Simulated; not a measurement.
## CsH: computed properties

All numbers below come from an electronic-structure code, DFT LDA, scalar-relativistic, plane waves, PAW.

Cutoff 420 eV; k points 8×8×8 on the computed 2-atom cell (Γ-centred); Gaussian smearing, width 0.02 eV; no spin polarisation.

The structure is relaxed at this level of theory with its symmetry kept.

```cif
data_structure
_symmetry_space_group_name_H-M 'Fm-3m'
_symmetry_Int_Tables_number 225
_cell_length_a 6.1022
_cell_length_b 6.1022
_cell_length_c 6.1022
_cell_angle_alpha 90.000
_cell_angle_beta 90.000
_cell_angle_gamma 90.000
_cell_volume 227.23
loop_
_atom_site_label
_atom_site_type_symbol
_atom_site_symmetry_multiplicity
_atom_site_Wyckoff_symbol
_atom_site_fract_x
_atom_site_fract_y
_atom_site_fract_z
_atom_site_occupancy
Cs1 Cs 4 a 0.00000 0.00000 0.00000 1
H1 H 4 b 0.50000 0.00000 0.00000 1
```

| Property | Result |
| --- | --- |
| Space group | Fm-3m (No. 225) |
| Volume per atom | 191.7 bohr³ |
| Formation energy from the elements' standard states (uncorrected) | -0.291 eV/atom |
| Kohn–Sham band gap | 1.75 eV, direct at L |
| Löwdin character of the top 1 eV of the valence band | H 1s 79 %, Cs 6s 10 %, unprojected 5 % |
| Electron masses at the edge by Cartesian direction of the standard setting (m_e; degenerate bands sorted by energy; no spin-orbit coupling) | x: 0.41; y: 0.41; z: 0.41 |
| Hole masses at the edge by Cartesian direction of the standard setting (m_e; degenerate bands sorted by energy; no spin-orbit coupling) | x: 0.53; y: 0.53; z: 0.53 |
| Bulk modulus | 12.0 GPa |
| Its pressure derivative | 3.7 |
| Bader charges (e) | Cs (1 in the cell) 0.69, H (1 in the cell) -0.69 |

Spin-orbit coupling is left out, which matters for the bands of heavy elements.

Cost: 8 runs of about 0.37 core-minutes in all, on Arm Neoverse V1 (shared hosts).